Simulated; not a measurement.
**Ge: the effect of functional**

The system is Ge.

```
CELL_PARAMETERS angstrom
1.42455 -2.65152 0.00000
1.42455 2.65152 0.00000
0.00000 0.00000 2.75115
ATOMIC_POSITIONS crystal
Ge 0.50000 0.50000 0.00000
```

This isn't the form of Ge at room conditions, which is diamond.

The cell isn't the ideal one: volume scaled by 1.06.

Alike in all runs:

| Property | Result |
| --- | --- |
| Program | unnamed code |
| Task | single point |
| Potentials or basis | all-electron LAPW, scalar-relativistic |
| Cutoff | 235 eV (chosen from the basis error) |
| Basis error allowed | 0.001 eV/atom |
| k mesh | 11 × 11 × 10 |
| Occupations | fermi-dirac, width 0.05 eV |
| Spin | no spin polarisation |

```csv
functional,pressure (GPa)
LDA,-8.3
PBEsol,-6.9
r2SCAN,?
```

Q: What does the run with functional r2SCAN give?

A: Pressure -6.2 GPa.

Time and hardware: 3 timed runs behind this took 12 to 20 s of wall time each, on one thread of Arm Neoverse N1 or Arm Neoverse V2. The hosts were shared, and the program was a development build.
